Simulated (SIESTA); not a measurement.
AlAs:

```xyz
2
Lattice="0.0000 2.8304 2.8304 2.8304 0.0000 2.8304 2.8304 2.8304 0.0000" Properties=species:S:1:pos:R:3 pbc="T T T"
As    4.2456    4.2456    4.2456
Al    0.0000    0.0000    0.0000
```

| Property | Result |
| --- | --- |
| Program | SIESTA 5.4.2 |
| Task | single point |
| Functional | PBE |
| Potentials or basis | PseudoDojo 0.4 standard (PBE files) |
| Basis | DZP (energy shift 0.002 Ry) |
| Grid cutoff | 500 Ry |
| Energy shift | 0.002 Ry |
| k mesh | 8 × 8 × 8 |
| Occupations | fermi-dirac, width 0.05 eV |
| Spin | no spin polarisation |

On this cell: pressure 4.0 GPa; largest force zero by symmetry; band gap on the k mesh 1.65 eV, indirect (least direct gap 2.30 eV).

The same run follows on a disturbed copy (atoms moved at random, drawn with an rms of 0.05 Å):

```xyz
2
Lattice="0.0000 2.8304 2.8304 2.8304 0.0000 2.8304 2.8304 2.8304 0.0000" Properties=species:S:1:pos:R:3 pbc="T T T"
As    4.2158    4.2030    4.2431
Al   -0.0163    0.0089   -0.0415
```

Q: What does the disturbed cell give?

A: The energy moves by +11.5 meV/atom; pressure 4.1 GPa; largest force 0.711 eV/Å; band gap on the k mesh 1.47 eV, indirect (least direct gap 2.14 eV).

Forces in eV/Å, atoms in the order of the input:
```
As   0.197  0.539 -0.419
Al  -0.196 -0.539  0.419
```

Stress tensor (GPa, compression positive):
```
 4.21  1.36 -1.71
 1.36  4.08 -0.58
-1.71 -0.58  4.15
```

Caveats: semicore shells carry a single zeta, which can move pressures by several GPa and volumes by a few percent; the basis of atomic orbitals isn't converged, which shifts pressures, moduli and gaps.

A k mesh can miss the band edges.

Cost: two timed runs behind this (PBE single point; inputs of 2 atoms) needed 42 s of wall time each, on one thread of Arm Neoverse V2. Launch command: `siesta AlAs.fdf > AlAs.out 2>&1`. The hosts were shared with other jobs.
